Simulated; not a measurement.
**Could TiOs exist in this structure?**

Plane-wave DFT with scalar-relativistic PAW potentials. The crystal relaxes under PBE to Pm-3m with a = 3.095 Å, 14.82 Å³/atom. No spin polarisation.

Space group Pm-3m (No. 221). a = 3.095 Å, b = 3.095 Å, c = 3.095 Å, α = 90.00°, β = 90.00°, γ = 90.00°
| atom | site | symmetry | x | y | z |
| --- | --- | --- | --- | --- | --- |
| Ti | 1b | m-3m | 0.5000 | 0.5000 | 0.5000 |
| Os | 1a | m-3m | 0.0000 | 0.0000 | 0.0000 |

**Question.** Test it against the elements, against displacements at the zone centre and against strain.

**Answer.**
- Energy over the elements: -0.703 eV/atom (PBE, standard states in the same functional, gases uncorrected)
- Optical modes at Γ: all 3 real, at 222 cm⁻¹ (PBE, no gap at this level, so no LO-TO term)
- Least eigenvalue of the elastic tensor: 126 GPa (PBEsol, smearing 0.15 eV on a cell relaxed with it; where the run has no gap this value hangs on mesh and smearing)

It passes all three tests. So it is a local minimum against everything tried and bound against the elements. Modes at other wave vectors, other structures and decomposition into other compounds weren't tested here. The modes and the tensor belong to cells relaxed at their own level (14.35 Å³/atom for the tensor), not to the cell shown; modes and shear constants soften as a cell grows, so the larger cell shown may fail a test that the smaller one passes.

Spin-orbit coupling is left out, which matters for the bands of heavy elements.

Timing: 7 timed runs behind this took 3.2 to 96 s of wall time each (median 5.6 s), on 1 to 4 threads of Arm Neoverse V1 (where recorded). Of these: PBE cell relaxation (2 atoms), 5.6 s on 4 threads; PBE phonon run, 25 s on one thread; PBEsol elastic-constant run (2 atoms), 96 s on one thread. This isn't a like-for-like benchmark. Some hosts were shared, so the times are rough. The program was a development build.
